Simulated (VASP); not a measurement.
# Band structure: plane-wave cutoff (eV) in 8 materials

VASP 6.6.1, band structure with PBE. Wanted: band energies at the path's corners within 0.02 eV; smallest gap over path and mesh within 0.01 eV.

Each entry is the loosest tested value from which on all tighter ones lie within half of the tolerance of the tightest run of that material's series.

| Material | Band energies at the path's corners: plane-wave cutoff (eV) | Smallest gap over path and mesh: plane-wave cutoff (eV) |
|---|---|---|
| RbBr (Fm-3m) | 220 | 220 |
| CsBr (Pm-3m) | 220 | 250 |
| AlAs (F-43m) | 240 | 240 |
| InSe (sheet) | 240 | 240 |
| PbF₂ (Fm-3m) | 460 | 460 |
| SiC (F-43m) | 460 | 460 |
| AlN (P6_3/mmc) | 460 | 400 |
| MgO (P-6m2) | 460 | 400 |

Timing: 8 timed runs behind this (inputs of 2 to 4 atoms) needed 7.1 min to 3.3 h of wall time each (median 17 min), on 1 to 2 MPI ranks of various AMD EPYC and Intel Xeon processors. The hosts were shared, so the times are rough.
